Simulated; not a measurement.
# GdCu2 (Imma): equation of state

One table from this session's results is given with a row withheld; the runs are named, their logs left out.

Computed with an electronic-structure code (DFT PBE+U (U_eff = 6 eV on Gd 4f), scalar-relativistic, plane waves, PAW, unless a step's input says otherwise).

## Starting point

Symmetry: Imma, No. 74, orthorhombic system. The conventional cell has a = 4.307 Å, b = 6.960 Å, c = 7.416 Å, α = 90.00°, β = 90.00°, γ = 90.00°. Gd (site symmetry mm2) has 12 Cu at 2.99 to 3.13 Å as nearest neighbours. Cu (site symmetry m) is surrounded by 4 Cu at 2.49 to 2.81 Å.

Coordinates:

```
Gd Cu
1.0
    -2.15368    3.48012    3.70790
     2.15368   -3.48012    3.70790
     2.15368    3.48012   -3.70790
Gd Cu
2 4
Cartesian
  2.1537 1.7401 3.4134
  0.0000 1.7401 0.2945
  0.0000 3.8130 2.4836
  2.1537 -0.3329 1.2243
  0.0000 0.3329 4.9322
  2.1537 3.1473 -1.2243
```

An earlier run at PBE+U (U_eff = 6 eV on Gd 4f) left this cell at 18.527 Å³/atom and 0.00 GPa (12×12×12 mesh). The large moments point both ways and cancel.

Volume factors to run: 0.980, 1.020, 0.960, 1.040.

The first run:

input.yaml reads:

```yaml
crystal:
  lattice:
    - [-2.1392299146, 3.4567618438, 3.6830140193]
    - [2.1392299146, -3.4567618438, 3.6830140193]
    - [2.1392299146, 3.4567618438, -3.6830140193]
  atoms:
    - { symbol: Gd, position: [0.7102920934, 0.9602920934, 0.75], spin: 7.81 }
    - { symbol: Gd, position: [0.2897078785, 0.0397078785, 0.25], spin: -7.81 }
    - { symbol: Cu, position: [0.8827274932, 0.3349049249, 0.5478225682] }
    - { symbol: Cu, position: [0.1172724997, 0.6650950891, 0.4521774106] }
    - { symbol: Cu, position: [0.7129176785, 0.6650950891, 0.0478225894] }
    - { symbol: Cu, position: [0.2870823567, 0.3349049249, 0.9521774318] }
basis:
  ecutwfc: 420
  ecutrho_ratio: 4
kpoints:
  mp_grid: { grid: [12, 12, 12] }
hamiltonian:
  xc: pbe
  hubbard:
    sites:
      - { species: Gd, l: f, u_eff: 6.0, starting_ns: start.occupation_matrices }
    ns_hold: { iters: 6 }
scf:
  occupations: { method: gaussian, width: 0.05 }
  lower_state_search: "off"
output:
  forces: true
  stress: true
  eigenvalues: true
  populations: true
magnetization:
  spin_polarized: true
relax:
  f_tol: 0.01
  max_steps: 40
  cell: { stress_tol: 0.1, fix: [volume] }
```

The open shells start from the occupation matrices of the run at the neighbouring geometry (file start.occupation_matrices).

Launch:

```bash
$ dft run input.yaml --threads 8 --pin off --max-ram 22528MiB --backend cpu --events-out ev --progress --plain --runs-dir out
```

Among the steps run: Volume × 0.980; Scaling the volume by 1.020; Scaling the volume by 0.960; Volume × 1.040.

One table of the session follows, with a row left open; its other results are not shown here.

It belongs to the step «The fit». 

```
volume (Å³/atom)  energy (meV/atom)  pressure (GPa)
          17.786               7.32            3.33
          18.157                  ?               ?
          18.527               0.00            0.00
          18.898               1.53           -1.29
          19.268               5.57           -2.08
```

Q: Estimate the row for volume (Å³/atom) = 18.157 from the others.

Worked estimate for «energy (meV/atom)». A straight line through the neighbours (17.786, 7.32) and (18.527, 0.00) gives 7.32 + (0.00 − 7.32) × (18.157 − 17.786) / (18.527 − 17.786) = 3.66; a parabola fitted to 3 rows on both sides gives 1.93.

The run gave: energy (meV/atom): 1.73; pressure (GPa): 1.55. In «energy (meV/atom)» the line misses by +1.93 and the parabola by +0.20.

To keep in mind: Warnings in the runs' records: filled band counts differ across k points, saved state not lowest.

Time and hardware: 5 of the runs behind this (inputs of 6 atoms) needed 3.5 to 7 min of wall time each (median 4.1 min), on 8 threads of Intel Xeon 6975P-C (Granite Rapids). The hosts were shared, and the program was a development build.
